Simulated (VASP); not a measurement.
# InP (F-43m) in VASP: a series of runs, part 2 of 2

VASP 6.6.1.

## (3) Single point, PBE

File INCAR:

```
SYSTEM = InP
ALGO     = Normal         ! electronic algorithm
EDIFF    = 1E-6           ! SCF threshold, eV
ENCUT    = 520            ! plane-wave cutoff, eV
GGA      = PE             ! functional
ISIF     = 2              ! what is computed and relaxed
ISMEAR   = 0              ! smearing method
LASPH    = .True.         ! aspherical terms in the spheres
LCHARG   = .False.        ! write CHGCAR
LREAL    = .False.        ! projectors in reciprocal space
LWAVE    = .False.        ! write WAVECAR
NBANDS   = 36             ! bands
NELM     = 100            ! most SCF steps
PREC     = Accurate       ! precision mode
SIGMA    = 0.05           ! smearing width, eV
```

File KPOINTS:

```
k-points
0
Gamma
  6 6 4
  0 0 0
```

File POSCAR:

```
InP
1.0
    4.2144047865      0.0000000000      0.0000000000
   -2.1072023933      3.6497816069      0.0000000000
    0.0000000000      0.0000000000     10.3231412965
In P
3 3
Direct
    0.0000000000      0.0000000000      0.0000000000
    0.3333333333      0.6666666667      0.3333333333
    0.6666666667      0.3333333333      0.6666666667
    0.6666666667      0.3333333333      0.4166666667
    0.3333333333      0.6666666667      0.0833333333
    0.0000000000      1.0000000000      0.7500000000
```

Potentials or basis: VASP PAW PBE potentials, release 64 (In_d, P).

Launch:

```
$ cat potpaw_PBE.64/In_d/POTCAR potpaw_PBE.64/P/POTCAR > POTCAR
$ mpirun -np 1 vasp_std > vasp.out
```

Run time: 3.7 min. Hardware: 1 thread of Intel Xeon 8259CL, shared host; peak memory 0.32 GiB.

Results (log left out):

| Property | Result |
| --- | --- |
| Free energy | -25.2062 eV |
| Pressure | -0.1 GPa |
| Band gap on the k mesh | 0.44 eV |

Levels at points of the mesh, in eV from the valence-band top:
```
           k point  band 23  band 24  band 25  band 26  band 27  band 28  band 29  band 30  band 31  band 32
(0.00, 0.00, 0.00)    -0.72    -0.72     0.00     0.00     0.00     0.44     1.52     1.52     4.09     4.09
(0.50, 0.00, 0.00)    -2.16    -2.03    -2.03    -1.29    -1.29     1.84     2.26     2.48     2.48     4.36
(0.00, 0.00, 0.50)    -0.90    -0.28    -0.28    -0.28    -0.28     1.38     1.62     1.62     4.42     4.42
(0.50, 0.00, 0.50)    -2.59    -1.90    -1.90    -0.90    -0.90     1.38     2.28     2.28     3.38     3.38
```

Caveat: spin-orbit coupling is left out, which moves the levels of the heavy elements.

## (4) Single point, PBE (volume scaled by 0.88)

File INCAR:

```
SYSTEM = InP
ALGO = Normal
EDIFF = 1E-6
ENCUT = 520
GGA = PE
ISIF = 2
ISMEAR = 0
LASPH = .TRUE.
LCHARG = .TRUE.
LELF = .TRUE.
LREAL = .FALSE.
LVHAR = .TRUE.
LWAVE = .FALSE.
NBANDS = 16
NELM = 60
PREC = Accurate
SIGMA = 0.02
```

File KPOINTS:

```
k-points
0
G
  10 10 10
  0 0 0
```

File POSCAR:

```
InP
1.0
    0.0000000000      2.8557190142      2.8557190142
    2.8557190142      0.0000000000      2.8557190142
    2.8557190142      2.8557190142      0.0000000000
In P
1 1
Direct
    0.0000000000      0.0000000000      0.0000000000
    0.2500000000      0.2500000000      0.2500000000
```

Potentials or basis: VASP PAW PBE potentials, release 64 (In_d, P).

Launch:

```
$ cat potpaw_PBE.64/In_d/POTCAR potpaw_PBE.64/P/POTCAR > POTCAR
$ mpirun -np 1 vasp_std > vasp.out
```

OUTCAR:

```text
SYSTEM = InP
   EDIFF = 1E-6
   ENCUT = 520
   GGA = PE
   ISIF = 2
   ISMEAR = 0
   LASPH = .TRUE.
   LREAL = .FALSE.
   NELM = 60
   PREC = Accurate

 ion  position               nearest neighbor table
   1  0.000  0.000  0.000-   2 2.47   2 2.47   2 2.47   2 2.47
   2  0.250  0.250  0.250-   1 2.47   1 2.47   1 2.47   1 2.47

  LATTYP: Found a face centered cubic cell.
 ALAT       =     5.7114380284

  Lattice vectors:

 A1 = (   0.0000000000,   2.8557190142,   2.8557190142)
 A2 = (   2.8557190142,   0.0000000000,   2.8557190142)
 A3 = (   2.8557190142,   2.8557190142,   0.0000000000)

Analysis of symmetry for initial positions (statically):
=====================================================================
 Subroutine PRICEL returns:
 Original cell was already a primitive cell.

 Routine SETGRP: Setting up the symmetry group for a
 face centered cubic supercell.

 Subroutine GETGRP returns: Found 24 space group operations
 (whereof 24 operations were pure point group operations)
 out of a pool of 48 trial point group operations.

The static configuration has the point symmetry T_d .

Analysis of symmetry for dynamics (positions and initial velocities):
=====================================================================
 Subroutine PRICEL returns:
 Original cell was already a primitive cell.

 Routine SETGRP: Setting up the symmetry group for a
 face centered cubic supercell.

 Subroutine GETGRP returns: Found 24 space group operations
 (whereof 24 operations were pure point group operations)
 out of a pool of 48 trial point group operations.

The dynamic configuration has the point symmetry T_d .

 Subroutine INISYM returns: Found 24 space group operations
 (whereof 24 operations are pure point group operations),
 and found     1 'primitive' translations
[... 103 lines left out ...]
   POTIM  = 0.5000    time-step for ionic-motion
   TEBEG  =    0.0;   TEEND  =   0.0 temperature during run
   PSTRESS=    0.0 pullay stress
   NELECT =      18.0000    total number of electrons
   NUPDOWN=      -1.0000    fix difference up-down
   EMIN   =  10.00;   EMAX   =-10.00  energy-range for DOS
   EFERMI =   0.00;   METHOD = LEGACY
   ISMEAR =     0;   SIGMA  =   0.02  broadening in eV -4-tet -1-fermi 0-gaus
   EFERMI_NEDOS =   21; number of points for ismear=-14 and -15
   IALGO  =     38    algorithm
   IMIX   =      4    mixing-type and parameters
     AMIX     =   0.40;   BMIX     =  1.00
     AMIX_MAG =   1.60;   BMIX_MAG =  1.00
  volume/ion in A,a.u.               =      23.29       157.16
  Fermi-wavevector in a.u.,A,eV,Ry     =   1.192450  2.253404 19.346629  1.421937
  Thomas-Fermi vector in A             =   2.328488
   LORBIT       =      0    0 simple, 1 ext, 2 COOP (PROOUT), +10 PAW based schemes
   GGA     = PE    functional components
   LHFCALC =     F    Hartree Fock is set to
   AEXX    =    0.0000 exact exchange contribution
   IVDW    =     0    specifies the selected vdW correction
   LEPSILON=     F    determine dielectric tensor
   LRPA    =     F    only Hartree local field effects (RPA)
 non-spin polarized calculation
 Gauss-broadening in eV      SIGMA  =   0.02
  energy-cutoff  :      520.00
  volume of cell :       46.58
 maximum number of plane-waves:      1279
   NGX = 15   NGY = 15   NGZ = 15

 number of electron      17.9999993 magnetization

 Free energy of the ion-electron system (eV)
  ---------------------------------------------------
  ext. energy  EPLUGINS =         0.00000000
  ---------------------------------------------------
  free energy    TOTEN  =        -8.22968838 eV

  energy without entropy =       -8.22968838  energy(sigma->0) =       -8.22968838

 E-fermi :   6.2337     XC(G=0):  -9.6324

 val. band max:        6.0780822473   @ k =   0.0000   0.0000   0.0000
 cond. band min:       7.2094006423   @ k =   0.0000   0.0000   0.0000
 fundamental gap:      1.1313183950
 Fermi energy:         6.2336896928

 k-point     1 :       0.0000    0.0000    0.0000
  band No.  band energies     occupation
      1      -8.2902      2.00000
      2      -8.2902      2.00000
      3      -8.2902      2.00000
      4      -8.0949      2.00000
      5      -8.0949      2.00000
      6      -6.0019      2.00000
[... 433 lines left out ...]
      3      -8.1863      2.00000
      4      -8.1436      2.00000
      5      -8.0600      2.00000
      6      -4.1043      2.00000
[... 8 lines left out ...]
     15      16.7945      0.00000
     16      19.3210      0.00000

 [... further k-points ...]
[... 5 lines left out ...]
  --------------------------------------------------------------------------------------
  -------------------------------------------------------------------------------------
  Total        2.9369404      2.9369404      2.9369404     -0.0000000      0.0000000     -0.0000000
  in kB      101.0251021    101.0251021    101.0251021     -0.0000000      0.0000000     -0.0000000
  external PRESSURE =     101.0251021 kB  Pullay stress =       0.0000000 kB

 VOLUME and BASIS-vectors are now :
 -----------------------------------------------------------------------------
  energy-cutoff  :      520.00
  volume of cell :       46.58
      direct lattice vectors                 reciprocal lattice vectors
     0.000000000  2.855719014  2.855719014    -0.175087254  0.175087254  0.175087254
     2.855719014  0.000000000  2.855719014     0.175087254 -0.175087254  0.175087254
     2.855719014  2.855719014  0.000000000     0.175087254  0.175087254 -0.175087254

 POSITION                                       TOTAL-FORCE (eV/Angst)
 -----------------------------------------------------------------------------------
      0.00000      0.00000      0.00000        -0.000000     -0.000000     -0.000000
      1.42786      1.42786      1.42786         0.000000      0.000000      0.000000
 -----------------------------------------------------------------------------------
    total drift:                               -0.000000     -0.000000     -0.000000

  FREE ENERGIE OF THE ION-ELECTRON SYSTEM (eV)
  ---------------------------------------------------
  free  energy   TOTEN  =        -8.2296883821 eV

  energy  without entropy=       -8.2296883821  energy(sigma->0) =       -8.22968838
```

stdout:

```text
POSCAR found type information on POSCAR InP
 POSCAR found :  2 types and       2 ions
 scaLAPACK will be used
 LDA part: xc-table for (Slater+PW92), standard interpolation
 POSCAR, INCAR and KPOINTS ok, starting setup
 FFT: planning ... GRIDC
 FFT: planning ... GRID_SOFT
 FFT: planning ... GRID
 WAVECAR not read
 entering main loop
```

Wall time 16 s (1 thread of Intel Xeon 6975P-C (Granite Rapids), shared host); peak memory 0.18 GiB.

Results:

- Free energy: -8.2297 eV
- Pressure: 10.1 GPa
- Band gap on the k mesh: 1.13 eV, direct

Caveat: spin-orbit coupling is left out, which moves the levels of the heavy elements.

## (5) The runs side by side

| task | cell | k mesh | cutoff (eV) | smearing | gap on the mesh (eV) | pressure (GPa) |
| --- | --- | --- | --- | --- | --- | --- |
| relaxation of cell and atoms | relaxed to 9 GPa from a = 4.214 Å, angles 60.0°, 2 atoms | 10 × 10 × 10 | 600 | gaussian 0.01 eV | 1.07 | 9.0 |
| single point | a = 4.214, b = 4.214, c = 10.323 Å, angles 90.0, 90.0, 120.0°, 6 atoms | 6 × 6 × 4 | 520 | gaussian 0.05 eV | 0.44 | -0.1 |
| single point | a = 4.039 Å, angles 60.0°, 2 atoms | 10 × 10 × 10 | 520 | gaussian 0.02 eV | 1.13 | 10.1 |

Alike in all rows: level PBE; potentials or basis VASP PAW PBE potentials, release 64 (In_d, P); no spin polarisation.

Caveats: spin-orbit coupling is left out, which moves the levels of the heavy elements; the cell is relaxed towards a set pressure, so the enthalpy falls and the energy may rise (some runs).

Absolute energies hang on the potentials; compare differences alone.

## (6) Against experiment

Step 3. Against the measured gap of InP, 1.4236 eV (direct; 1.6 K; a printed reference work, data compilation), the calculated 0.44 eV is off by -0.99 eV. Spin-orbit coupling on In is left out. The value is that of PBE, without temperature or zero-point motion. Semilocal functionals fall short of measured gaps as a rule.
